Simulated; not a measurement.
# TaS2 (P6_3/mmc): electronic structure

What is the electronic structure of TaS2 (P6_3/mmc) at the cell found before?

Method: DFT PBE, scalar-relativistic, plane waves, PAW.

The runs add the D3(BJ) dispersion term to the functional named.

**What was measured.**

A printed reference work, data compilation reports, for a bulk crystal of TaS2: lattice constant a 3.315 Å.

How close the calculation comes is told below.

## Step 1: The starting structure

Symmetry: P6_3/mmc, No. 194, hexagonal system. Conventional cell: a = 3.298 Å, b = 3.298 Å, c = 11.748 Å, α = 90.00°, β = 90.00°, γ = 120.00°. Ta (site symmetry -6m2) is surrounded by 6 S at 2.47 Å. S (site symmetry 3m) is surrounded by 3 Ta at 2.47 Å.

As a file:

```
CELL_PARAMETERS angstrom
3.29795 0.00000 0.00000
-1.64897 2.85611 0.00000
0.00000 0.00000 11.74758
ATOMIC_POSITIONS crystal
Ta 0.00000 0.00000 0.25000
Ta 0.00000 0.00000 0.75000
S 0.33333 0.66667 0.11648
S 0.66667 0.33333 0.61648
S 0.33333 0.66667 0.38352
S 0.66667 0.33333 0.88352
```

## Step 2: The electronic structure

input.yaml reads:

```yaml
crystal:
  lattice:
    - [3.297948897, 0.0, 0.0]
    - [-1.6489744485, 2.8561075251, 0.0]
    - [0.0, 0.0, 11.7475801362]
  atoms:
    - { symbol: Ta, position: [0.0, 0.0, 0.25] }
    - { symbol: Ta, position: [0.0, 0.0, 0.75] }
    - { symbol: S, position: [0.3333333333, 0.6666666667, 0.1164828735] }
    - { symbol: S, position: [0.6666666667, 0.3333333333, 0.6164828735] }
    - { symbol: S, position: [0.3333333333, 0.6666666667, 0.3835171265] }
    - { symbol: S, position: [0.6666666667, 0.3333333333, 0.8835171265] }
basis:
  ecutwfc: 420
  ecutrho_ratio: 4
kpoints:
  mp_grid: { grid: [10, 10, 4] }
  band_path:
    path:
      - [[0.0, 0.0, 0.0], [0.5, 0.0, 0.0], [0.33333333, 0.33333333, 0.0], [0.0, 0.0, 0.0], [0.0, 0.0, 0.5], [0.5, 0.0, 0.5], [0.33333333, 0.33333333, 0.5], [0.0, 0.0, 0.5]]
      - [[0.5, 0.0, 0.5], [0.5, 0.0, 0.0]]
      - [[0.33333333, 0.33333333, 0.5], [0.33333333, 0.33333333, 0.0]]
    npoints: 14
hamiltonian:
  xc: pbe
  dispersion: d3bj
scf:
  occupations: { method: gaussian, width: 0.05 }
  n_extra_bands: 19
output:
  forces: true
  stress: true
  eigenvalues: true
  populations: true
  dos: { projected: true, de: 0.02, nscf_kmesh: { grid: [15, 15, 6] } }
  bader: true
```

Started as:

```sh
dft run input.yaml --threads 4 --pin off --max-ram 10240MiB --backend cpu --events-out ev --progress --plain --runs-dir out
```

Log:

```text
Warning: RAYON_NUM_THREADS=4 ignored (pool sized by the plan → 4); use --threads N
scf.n_extra_bands = 19 over 25 filled bands (N_el = 50.0): the run solves 44 bands
Engine: dft, x86_64-unknown-linux-gnu
Pseudopotentials: kind: paw
Pseudopotential: Ta, paw, valence charge 13, recommended cutoff 420 eV (normal), Ta.paw
Pseudopotential: S, paw, valence charge 6, recommended cutoff 420 eV (normal), S.paw
Functional definition: PBE
  parameter kappa = 0.804
  parameter beta = 0.06672455060314922
  exchange = pbe_x(kappa = kappa, mu = beta*pi^2/3)
  correlation = pbe_c(beta = beta)
Crystal: 6 atoms, lattice volume = 110.654 Å³
Basis set: ecut = 420 eV, 2187 PW (Γ), exchange–correlation on 48×48×160 points (8 copies of the dense FFT grid, shifted against one another)
Bands: 44, of which v1, the nominal top of the filled ones, is band 25 counted from 1 (24 counted from 0)
Symmetry: 24 space group operations
Space group: P63/mmc (ITA 194), of the structure as read, at distance tolerance 4.8e-5 Å
k-points: 42 of 400
Non-local potential: Ta, projectors of the file, l = 0: 3, l = 1: 2, l = 2: 2, l = 3: 1
Non-local potential: S, projectors of the file, l = 0: 2, l = 1: 2, l = 2: 2
PAW form: soft (Blöchl's): semilocal exchange-correlation on the pseudo side does not see the compensation charge
PAW one-centre angular grid: Ta, 590 points (default); XC on 64 Gauss nodes
PAW one-centre angular grid: S, 110 points (default); XC on 64 Gauss nodes
Initial density: superposition of atomic densities (neutral atoms: chi_scale 0, normalization atom), corrected by the library's trained network
Initial wavefunctions: pseudopotential atomic-orbital guess
Functional: x = pbe(κ = 0.804, μ = 0.2195149727645171), c = pbe(β = 0.06672455060314922)
SCF iter   1: F=—  HF=-23481.494433 eV  |F-HF|=—  |Δ(HF+E_count)|=         —  Δρ=3.44e-3  dr2=4.46e-3  ethr=1.77e-3  ⟨swp⟩=5.8  Hψ=8523  notcnv=0  defer=207
preconditioner: auto → Kerker (q_TF=auto, 2.390 Å⁻¹)  [metal: Δε(μ)=0.032 eV  Ē_g=11.835 eV  σ=0.050 eV  W_gap=0.35  n_scr=26 (ndim 8)  ℏωp=20.6 eV  f_vac=0.003  D(μ)=6.18/eV (n_scr^D=64)]
SCF iter   2: F=—  HF=-23481.499699 eV  |F-HF|=—  |Δ(HF+E_count)|=   5.27e-3  Δρ=2.03e-3  dr2=1.47e-3  ethr=8.92e-6  ⟨swp⟩=2.0  Hψ=2762  notcnv=0  defer=389
SCF iter   3: F=—  HF=-23481.503406 eV  |F-HF|=—  |Δ(HF+E_count)|=   3.71e-3  Δρ=2.52e-4  dr2=2.01e-4  ethr=2.94e-6  ⟨swp⟩=2.0  Hψ=2090  notcnv=0  defer=389
SCF iter   4: F=—  HF=-23481.503415 eV  |F-HF|=—  |Δ(HF+E_count)|=   8.90e-6  Δρ=1.36e-4  dr2=8.54e-5  ethr=4.02e-7  ⟨swp⟩=1.0  Hψ=1377  notcnv=0  defer=389
SCF iter   5: F=—  HF=-23481.503309 eV  |F-HF|=—  |Δ(HF+E_count)|=   1.06e-4  Δρ=2.90e-5  dr2=2.85e-6  ethr=1.71e-7  ⟨swp⟩=2.1  Hψ=1814  notcnv=0  defer=389
SCF iter   6: F=—  HF=-23481.503309 eV  |F-HF|=—  |Δ(HF+E_count)|=   7.39e-7  Δρ=8.82e-6  dr2=1.16e-7  ethr=5.71e-9  ⟨swp⟩=2.0  Hψ=1928  notcnv=0  defer=389
SCF iter   7: F=-23481.503310 eV  HF=-23481.503310 eV  |F-HF|=1.11e-8  |Δ(HF+E_count)|=   1.42e-7  Δρ=2.74e-6  dr2=1.26e-8  ethr=2.00e-10  ⟨swp⟩=11.3  Hψ=8967  notcnv=0
SCF 1 converged in 7 iterations: F = -23481.503310 eV  dr2 = 1.26e-8
NSCF: frozen V_eff on 129 k-points
NSCF: frozen V_eff on 108 k-points
SCF converged after 7 iterations
Free energy (F): -23481.503310 eV
Harris-Foulkes:  -23481.503310 eV  (|F-HF|=1.11e-8)
Internal energy: -23481.495568 eV  (E = F + TS)
E sigma→0 (E₀):  -23481.499439 eV
Entropy (-TS):   -0.007742 eV (-1.290 meV/atom)
Fermi energy:    10.408674 eV
--- Per-component energies (eV) ---
  E_band       = -343.349121
  E_kinetic    = 1163.330984
  E_local      = -2616.350638  (includes V_loc(G=0)·N_el)
  E_nonlocal   = 142.770388
  E_hartree    = 987.150724
  E_xc         = -827.654264
  E_vxc        = -760.962200  (∫ρ·V_xc dr)
  E_paw        = -19194.754422  (= ΣΔE_a)
  E_vpaw       = -246.438586  (= ΣTr[D̂ρ^β])
  E_aug_tail   = 0.000306  (compensation charges beyond the density's cutoff)
  E_ewald      = -3133.432209
  E_disp       = -2.556437  (pairwise vdW)
  E_smearing   = -0.007742  (= −TS)
  E_closure    = -0.000000  (closes the sum)
  Σ components = -23481.503310   (vs F -23481.503310, Δ=0.00e0)
--- Forces (eV/Å), atoms counted from 1 ---
  atom   1  Ta     0.00000000    -0.00000000     0.00000000
  atom   2  Ta     0.00000000     0.00000000    -0.00000000
  atom   3  S      0.00000000    -0.00000000     0.00121183
  atom   4  S      0.00000000     0.00000000     0.00121183
  atom   5  S      0.00000000    -0.00000000    -0.00121183
  atom   6  S      0.00000000     0.00000000    -0.00121183
  max |Σ_I F_I| component: 3.70e-17 eV/Å
--- Stress (GPa, compression-positive) ---
        0.000678       0.000000       0.000000
       -0.000000       0.000678       0.000000
        0.000000       0.000000      -0.024470
  P = ⅓ Tr σ = -0.0077 GPa (-0.077 kbar)
--- Band table (eV; the first three rows and the last of 42) ---
  k-point 0: bands = ["-57.4881", "-57.4881", "-24.0242", "-24.0240", "-23.8936", "-23.8936", "-23.8936", "-23.8936", "-4.0049", "-3.5974", "-2.6148", "-1.8932", "3.8978", "5.4429", "7.5473", "7.9404", "7.9404", "8.0039", "8.0039", "9.0773", "9.0773", "9.1359", "9.1359", "10.3932", "10.9279", "12.1452", "13.5332", "13.5332", "13.6416", "13.6416", "13.8179", "13.8179", "13.8498", "13.8498", "15.2031", "15.4942", "18.1998", "18.9065", "20.4965", "20.5778", "20.5778", "20.8235", "20.8235", "21.7775"]
  k-point 1: bands = ["-57.4881", "-57.4881", "-24.0241", "-24.0240", "-23.8936", "-23.8936", "-23.8936", "-23.8936", "-3.9616", "-3.6839", "-2.4865", "-1.9872", "4.0680", "5.1073", "7.9492", "7.9492", "7.9730", "7.9940", "7.9940", "9.0866", "9.0866", "9.1280", "9.1280", "9.7518", "11.3915", "12.0708", "13.5371", "13.5371", "13.6104", "13.6104", "13.8355", "13.8355", "13.8615", "13.8615", "15.2510", "15.4570", "18.2704", "18.7596", "20.5761", "20.5761", "20.7025", "20.7509", "20.7509", "21.7663"]
  k-point 2: bands = ["-57.4881", "-57.4881", "-24.0241", "-24.0241", "-23.8936", "-23.8936", "-23.8936", "-23.8936", "-3.8413", "-3.8413", "-2.2227", "-2.2227", "4.5236", "4.5236", "7.9711", "7.9711", "7.9711", "7.9711", "8.8315", "8.8315", "9.1079", "9.1079", "9.1079", "9.1079", "11.8299", "11.8299", "13.5617", "13.5617", "13.5617", "13.5617", "13.8615", "13.8615", "13.8615", "13.8615", "15.3595", "15.3595", "18.4795", "18.4795", "20.6286", "20.6286", "20.6286", "20.6286", "21.2443", "21.2443"]
  k-point 41: bands = ["-57.4704", "-57.4704", "-24.1605", "-24.1605", "-24.0863", "-24.0863", "-23.9511", "-23.9511", "-1.7910", "-1.7910", "-1.5889", "-1.5889", "5.2655", "5.2655", "5.3925", "5.3925", "6.4682", "6.4682", "6.9047", "6.9047", "7.5289", "7.5289", "8.5571", "8.5571", "10.9858", "10.9858", "13.0932", "13.0932", "14.3202", "14.3202", "15.5119", "15.5119", "16.1735", "16.1735", "17.2385", "17.2385", "18.2672", "18.2672", "20.3292", "20.3292", "20.9365", "20.9365", "21.7190", "21.7190"]
--- Löwdin populations: 6 sites ---
  site symbol       q [e]
     0     Ta     12.4495
     1     Ta     12.4495
     2      S      6.1721
     3      S      6.1721
     4      S      6.1721
     5      S      6.1721
  spilling = 0.008251 (of n_electrons = 50.000000)
--- Bader charges: 6 sites ---
  site symbol  charge [e]  shift [e]
     0     Ta      1.7334     0.0053
     1     Ta      1.7334     0.0053
     2      S     -0.8667     0.0026
     3      S     -0.8667     0.0026
     4      S     -0.8667     0.0026
     5      S     -0.8667     0.0026
  estimated error of the sums over rays = 4.5e-4 e
```

Wall time 35 s (4 threads of Intel Xeon at 2.70GHz, shared host); peak memory 0.67 GiB.

In short: volume 18.442 Å³/atom, pressure -0.01 GPa, metallic.

Band energies at the corners of the path (eV from the Fermi level), the three nearest on each side:

| point | filled | empty |
| --- | --- | --- |
| Γ | -1.27 -1.27 -0.02 | 0.52 1.74 3.12 |
| M | -0.87 -0.53 -0.14 | 3.71 3.80 3.90 |
| K | -2.47 -2.00 -2.00 | 0.69 0.69 2.46 |
| A | -1.30 -1.30 -1.30 | 1.42 1.42 3.15 |
| L | -1.27 -0.21 -0.21 | 3.75 3.75 3.97 |
| H | -2.84 -1.92 -1.92 | 0.73 0.73 2.49 |

Bands that cross the Fermi level on the path (counted from 0), with the number of crossings: 24: 8, 25: 8.

The density of states, summed over windows 1 eV wide (Fermi level at zero):

| from | to | total | S 3p | Ta 5d |
| --- | --- | --- | --- | --- |
| -7 | -6 | 0.09 | 0.06 | 0.02 |
| -6 | -5 | 3.26 | 2.10 | 0.75 |
| -5 | -4 | 3.97 | 2.64 | 0.90 |
| -4 | -3 | 4.84 | 3.19 | 1.21 |
| -3 | -2 | 5.57 | 3.86 | 1.50 |
| -2 | -1 | 5.33 | 4.10 | 1.00 |
| -1 | 0 | 2.66 | 1.22 | 1.27 |
| 0 | 1 | 2.12 | 0.52 | 1.49 |
| 1 | 2 | 0.16 | 0.05 | 0.10 |
| 2 | 3 | 1.05 | 0.27 | 0.66 |
| 3 | 4 | 6.66 | 1.71 | 4.37 |
| 4 | 5 | 5.66 | 1.56 | 3.29 |
| 5 | 6 | 3.04 | 0.93 | 1.31 |

The projection uses the shells of the potentials' files: it has no valence p orbitals on Ta, so such weight is missing from the shares.

## Step 3: Results

| quantity | value |
| --- | --- |
| pressure | -0.01 GPa |
| gap | none (metal) |
| states at the Fermi level | about 3.4 (mean within 0.5 eV; 4.6 at the level itself) per eV per cell |
| Bader charges | Ta +1.73; S -0.87 e |

What this shows: Bands cross the Fermi level, so it is a metal at this level; the largest share of the states at the Fermi level is Ta 5d (71 % of the projected weight, then S 3p with 26 %). Ta gives up the most charge, +1.73 e by Bader's partition. A measured lattice constant a of TaS2 is 3.315 Å (a printed reference work, data compilation); the calculated 3.298 Å misses it by -0.5 %. The calculation is for 0 K without zero-point motion. Spin–orbit coupling is left out, though the cell holds Ta; in elements this heavy it can shift levels and gaps by tenths of an eV.
